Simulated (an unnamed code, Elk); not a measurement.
## Band table of MnRh

```yaml
crystal:
  lattice:
    - [3.04400, 0.00000, 0.00000]
    - [0.00000, 3.04400, 0.00000]
    - [0.00000, 0.00000, 3.04400]
  atoms:
    - { symbol: Mn, position: [0.00000, 0.00000, 0.00000] }
    - { symbol: Rh, position: [0.50000, 0.50000, 0.50000] }
```

Atoms are numbered in the order listed.

The cell is COD entry 1522186, as deposited and not checked against the literature; nothing was relaxed.

Runs of this kind can end on a higher state of the open shell or of the magnetic order, so this needn't be the ground state of the method.

Method: DFT, PBE, all-electron APW+lo, Dirac cores, scalar-relativistic bands with second-variational spin-orbit coupling (Elk 11.2.3 with local patches).

The runs use a Γ-centred 9×9×9 k mesh, Fermi–Dirac smearing of 0.0272 eV, R·Kmax = 8 on the mean sphere radius, lmax = 10, spin-polarised from start moments Mn1 up, magnetisation along z, ending with a spin moment of 4.09 μB in the cell; the unnamed code's LAPW agrees with Elk's plain run of this crystal in finding no gap and within 0.2 μB a magnetic atom in the moment (where the two part, Elk's levels and gaps are left out); second-variational spin–orbit splittings of p shells run somewhat low.

Path points, in fractions of the reciprocal vectors: Γ (0.000, 0.000, 0.000), X (0.000, 0.500, 0.000), M (0.500, 0.500, 0.000), R (0.500, 0.500, 0.500). Levels in eV from the Fermi level; bands 17 to 47, counted from the lowest band of the run. The gap is zero.

```
# k(1/Å) point b17 b18 b19 b20 b21 b22 b23 b24 b25 b26 b27 b28 b29 b30 b31 b32 b33 b34 b35 b36 b37 b38 b39 b40 b41 b42 b43 b44 b45 b46 b47
0.000 Γ -7.86 -7.41 -5.25 -5.25 -4.20 -4.20 -2.69 -2.66 -2.60 -1.57 -1.45 -1.40 -1.11 -1.09 0.20 0.27 0.34 1.64 1.64 2.51 2.56 2.60 8.41 8.53 8.77 9.13 9.26 9.36 15.67 15.67 16.84
0.344 - -7.34 -6.88 -5.01 -4.95 -3.98 -3.90 -2.65 -2.65 -2.47 -1.64 -1.57 -1.44 -1.24 -0.99 -0.31 -0.30 0.08 1.31 1.75 1.99 1.99 2.37 6.31 7.10 9.75 9.76 10.50 10.50 15.35 16.31 16.57
0.688 - -5.97 -5.52 -4.36 -4.32 -3.43 -3.31 -2.55 -2.53 -2.24 -2.01 -1.81 -1.79 -1.34 -1.33 -0.95 -0.68 -0.46 0.53 1.17 1.17 1.87 1.94 2.91 4.13 12.49 12.49 13.36 13.36 14.70 16.01 16.34
1.032 X -4.80 -4.46 -4.30 -3.52 -3.16 -3.10 -3.06 -2.18 -2.18 -2.10 -2.10 -1.90 -1.90 -1.52 -0.96 -0.74 -0.24 0.04 0.84 0.85 1.01 1.59 1.69 3.07 14.40 15.57 15.57 15.75 16.28 16.28 16.37
1.290 - -4.70 -4.45 -4.27 -3.52 -3.47 -3.15 -2.96 -2.68 -2.54 -2.10 -1.87 -1.81 -1.63 -1.24 -0.95 -0.55 -0.08 0.42 0.80 1.05 1.36 1.74 1.87 3.08 12.70 13.13 13.86 13.92 15.62 15.99 16.29
1.548 - -4.94 -4.78 -4.16 -4.04 -3.29 -3.20 -2.78 -2.64 -2.39 -2.27 -2.01 -1.47 -1.40 -0.84 -0.21 0.03 0.31 0.77 1.12 1.14 1.94 2.12 2.30 3.08 10.21 10.28 11.12 11.44 15.54 16.17 16.27
1.806 - -5.38 -4.98 -4.65 -4.05 -3.69 -3.65 -2.66 -2.53 -1.77 -1.45 -1.28 -1.04 -0.92 0.23 0.31 0.43 0.54 0.80 0.98 1.66 1.76 2.66 2.69 2.90 7.97 8.45 9.08 9.66 15.52 15.89 15.99
2.064 M -5.54 -5.07 -4.82 -4.08 -3.83 -3.80 -2.78 -2.68 -1.27 -1.25 -0.93 -0.31 0.30 0.42 0.49 0.59 0.62 0.83 0.91 1.01 1.87 2.60 2.84 2.86 7.06 7.77 8.31 9.01 15.47 15.56 15.72
2.429 - -5.32 -4.88 -4.59 -3.99 -3.66 -3.39 -2.58 -2.41 -2.31 -1.58 -1.32 -1.23 -1.04 -0.84 -0.78 -0.03 0.50 0.97 1.58 1.70 2.27 2.50 2.80 3.75 7.40 8.60 9.98 11.05 15.51 15.68 16.16
2.794 - -5.89 -5.37 -4.57 -3.91 -3.61 -3.25 -2.88 -2.69 -2.21 -2.14 -1.97 -1.59 -1.41 -1.32 -1.21 -1.02 0.40 0.97 1.32 1.38 1.69 2.69 5.08 6.09 7.53 8.62 12.64 13.40 14.15 15.17 16.52
3.159 - -7.28 -6.82 -4.98 -4.91 -3.94 -3.86 -2.83 -2.68 -2.26 -1.70 -1.61 -1.33 -1.21 -1.07 -0.60 -0.40 0.31 1.45 1.65 1.78 1.88 2.59 7.43 8.07 8.19 8.87 9.91 10.57 15.61 16.75 17.07
3.524 Γ -7.86 -7.41 -5.25 -5.25 -4.20 -4.20 -2.69 -2.66 -2.60 -1.57 -1.45 -1.40 -1.11 -1.09 0.20 0.27 0.34 1.64 1.64 2.51 2.56 2.60 8.41 8.53 8.77 9.13 9.26 9.36 15.67 15.67 16.84
3.881 - -7.30 -6.84 -4.95 -4.95 -3.91 -3.91 -2.80 -2.77 -2.21 -1.71 -1.62 -1.31 -1.18 -1.13 -0.79 0.04 0.10 1.55 1.57 1.62 2.33 2.36 8.14 8.28 8.65 8.98 9.08 9.45 16.50 16.51 17.53
4.239 - -5.84 -5.35 -4.21 -4.19 -3.29 -3.24 -3.15 -3.12 -2.69 -2.21 -2.18 -1.81 -1.20 -1.15 -0.87 -0.38 -0.37 1.44 1.52 1.55 1.97 1.97 7.45 7.53 8.44 8.53 8.62 9.53 16.48 16.56 17.12
4.596 - -4.40 -3.98 -3.79 -3.74 -3.71 -3.35 -3.33 -3.08 -3.00 -2.30 -2.09 -2.03 -1.11 -1.06 -0.69 -0.63 1.25 1.27 1.35 2.10 2.11 3.20 6.97 7.01 8.02 8.05 8.44 9.43 13.47 13.57 13.74
4.954 - -4.30 -3.98 -3.95 -3.80 -3.54 -3.48 -3.09 -3.07 -3.06 -1.28 -1.26 -1.21 -1.18 -1.15 -0.43 -0.41 0.76 0.78 2.49 2.49 4.50 5.87 7.21 7.27 8.14 8.24 8.27 9.35 10.63 10.83 10.91
5.311 R -4.02 -3.99 -3.95 -3.73 -3.67 -3.63 -3.12 -3.10 -3.09 -1.22 -1.22 -0.83 -0.79 -0.74 -0.25 -0.25 0.41 0.41 2.65 2.65 7.78 7.83 7.96 8.13 9.03 9.13 9.21 9.28 9.30 9.32 9.36
5.603 - -4.26 -4.00 -3.97 -3.81 -3.61 -3.50 -3.19 -3.06 -2.87 -1.29 -1.26 -1.20 -1.19 -0.65 -0.42 -0.31 0.53 0.74 2.49 2.59 5.71 5.90 6.92 7.05 8.27 8.57 9.50 9.56 9.71 9.87 10.31
5.895 - -4.56 -4.03 -3.98 -3.90 -3.41 -3.34 -3.07 -3.01 -2.68 -2.29 -2.03 -1.24 -1.10 -0.85 -0.54 -0.33 0.76 1.03 2.05 2.50 3.51 3.60 4.94 5.02 9.58 10.10 10.15 10.42 10.79 10.94 11.03
6.187 - -4.59 -4.22 -3.92 -3.71 -3.54 -3.39 -3.04 -2.86 -2.69 -2.59 -2.28 -1.46 -1.39 -0.92 -0.82 -0.24 1.00 1.04 1.33 1.60 1.92 2.36 3.31 3.60 11.30 11.52 11.58 12.17 12.33 12.46 12.56
6.479 - -4.62 -4.41 -4.18 -3.56 -3.52 -3.35 -2.97 -2.57 -2.54 -2.28 -1.90 -1.87 -1.45 -1.35 -0.97 -0.50 0.12 0.49 0.92 1.12 1.13 1.92 2.01 3.11 12.94 13.54 13.89 14.20 14.25 14.45 14.78
6.771 X -4.80 -4.46 -4.30 -3.52 -3.16 -3.10 -3.06 -2.18 -2.18 -2.10 -2.10 -1.90 -1.90 -1.52 -0.96 -0.74 -0.24 0.04 0.84 0.85 1.01 1.59 1.69 3.07 14.40 15.57 15.57 15.75 16.28 16.28 16.37
8.230 R -4.02 -3.99 -3.95 -3.73 -3.67 -3.63 -3.12 -3.10 -3.09 -1.22 -1.22 -0.83 -0.79 -0.74 -0.25 -0.25 0.41 0.41 2.65 2.65 7.78 7.83 7.96 8.13 9.03 9.13 9.21 9.28 9.30 9.32 9.36
8.574 - -4.44 -4.02 -4.00 -3.90 -3.64 -3.49 -3.41 -2.65 -2.60 -1.97 -1.23 -1.20 -0.60 -0.51 -0.50 -0.26 0.39 0.78 2.41 2.63 5.52 5.70 6.66 6.79 7.36 7.62 8.43 8.88 10.76 11.63 11.76
8.918 - -5.21 -4.61 -4.56 -3.92 -3.85 -3.45 -3.04 -2.93 -1.41 -1.32 -1.24 -1.23 -0.82 -0.30 0.10 0.22 0.35 0.90 2.04 2.61 2.83 2.98 4.22 4.30 7.08 7.68 8.28 8.91 13.83 14.23 14.34
9.262 M -5.54 -5.07 -4.82 -4.08 -3.83 -3.80 -2.78 -2.68 -1.27 -1.25 -0.93 -0.31 0.30 0.42 0.49 0.59 0.62 0.83 0.91 1.01 1.87 2.60 2.84 2.86 7.06 7.77 8.31 9.01 15.47 15.56 15.72
```

Wall times with 2 atoms in the input: unnamed code, 42 s, on one thread (processor not recorded). The unnamed code was a development build.
